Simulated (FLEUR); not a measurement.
## CuPd: equation of state with SCAN

The system is CuPd.

```
CELL_PARAMETERS angstrom
1.51733 -2.19697 0.00000
1.51733 2.19697 0.00000
0.00000 0.00000 4.18800
ATOMIC_POSITIONS crystal
Pd 0.50000 0.50000 0.50000
Cu 0.00000 0.00000 0.00000
```

The cell comes from a database or a generator and needn't be the stable form of this composition.

- Program: FLEUR MaX-R8.1 (later development tree)
- Task: equation of state
- Functional: SCAN
- Potentials or basis: all-electron
- Basis: FLAPW
- Kmax: 4.85 1/bohr
- k mesh: 11 × 11 × 7
- Occupations: fermi-dirac, width 0.05 eV
- Spin: no spin polarisation

```yaml
Equilibrium_volume: 13.31 Å³/atom
Bulk_modulus_at_fixed_shape_and_positions: 176 GPa
```

Energy against volume, from the lowest point:
```
volume (Å³/atom)  energy (meV/atom)
          13.123               1.20
          13.402               0.00
          13.961              15.30
          14.519              49.60
          14.798              72.41
```

Caveat: the meta-GGA is that of a development version, with a GGA for the radial functions and cores and without core tails; the cell was scaled at fixed shape and fractional positions, which overstates the stiffness of a crystal with free parameters, most of all of layers and chains.
